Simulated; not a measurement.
**Energy ranking of LaZn5 structures**

Computed with an electronic-structure code, DFT PBE, scalar-relativistic, plane waves, PAW. Settings: cutoff 420 eV, Γ-centred meshes spaced at most about 0.3 Å⁻¹, and about 0.25 Å⁻¹ or finer for metals (2π included), Gaussian smearing. No spin polarisation.

The zero of energy is the elements' standard structures at the same level; no fitted shifts are applied.

These are static total energies at zero pressure. Only the structures computed here compete, so a lower one can exist.

Invented guesses and database cells were relaxed alike, and ends that match in structure were merged. ΔE counts from the first row. Coordination counts all near atoms (those within 1.25 times the shortest distance at each site; a plus sign parts nearer from farther groups; a slash parts the counts of unlike sites). The ends were matched against large subsets of the Crystallography Open Database and the Materials Project, so a missing match doesn't prove that a structure is unreported.

```
#           reached from     type and space group  atoms  Å³/atom        coordination  ΔE (meV/atom)  gap on mesh (eV)  in databases
1  a measured cell (COD)  CaCu5, P6/mmm (No. 191)      6     18.4     La 18, Zn 8/6+6              0              0.00           COD
2            random cell         P6/mmm (No. 191)      6     19.3  La 14, Zn 3+4/12+2             58              0.00      no match
3            random cell          P-6m2 (No. 187)      6     20.8    La 12, Zn 4+4/11            210              0.00      no match
```

The lowest: Space group P6/mmm (No. 191), hexagonal, a = 5.474 Å, c = 4.264 Å. La has 6 Zn at 3.16 Å, 12 Zn at 3.47 Å and 2 La at 4.26 Å; Zn on a site of symmetry -6m2 is surrounded by 6 Zn at 2.65 Å, 3 La at 3.16 Å and 3 Zn at 3.16 Å; around Zn on a site of symmetry mmm lie 8 Zn at 2.65–2.74 Å and 4 La at 3.47 Å. Its energy over the elements is −0.31 eV/atom. It is a structure that the Crystallography Open Database (COD) lists.

```cif
data_structure
_symmetry_space_group_name_H-M 'P6/mmm'
_symmetry_Int_Tables_number 191
_cell_length_a 5.4740
_cell_length_b 5.4740
_cell_length_c 4.2640
_cell_angle_alpha 90.000
_cell_angle_beta 90.000
_cell_angle_gamma 120.000
_cell_volume 110.65
loop_
_atom_site_label
_atom_site_type_symbol
_atom_site_symmetry_multiplicity
_atom_site_Wyckoff_symbol
_atom_site_fract_x
_atom_site_fract_y
_atom_site_fract_z
_atom_site_occupancy
La1 La 1 a 0.00000 0.00000 0.00000 1
Zn1 Zn 2 c 0.33333 0.66667 0.00000 1
Zn2 Zn 3 g 0.50000 0.00000 0.50000 1
```

The second: Space group P6/mmm (No. 191), hexagonal, a = 4.330 Å, c = 7.121 Å. La is surrounded by 12 Zn at 3.30 Å, 2 Zn at 3.56 Å and 6 La at 4.33 Å; around Zn on a site of symmetry 3m lie 3 Zn at 2.50 Å, 4 Zn at 2.81–2.87 Å and 3 La at 3.30 Å; Zn on a site of symmetry 6/mmm is surrounded by 12 Zn at 2.87 Å and 2 La at 3.56 Å. Counting all near atoms, the first has La 18, Zn 8/6+6 and the second has La 14, Zn 3+4/12+2. Cells relaxed within their symmetry can be saddle points. Some candidate types were left out of the draw beforehand, so a known form may be missing.
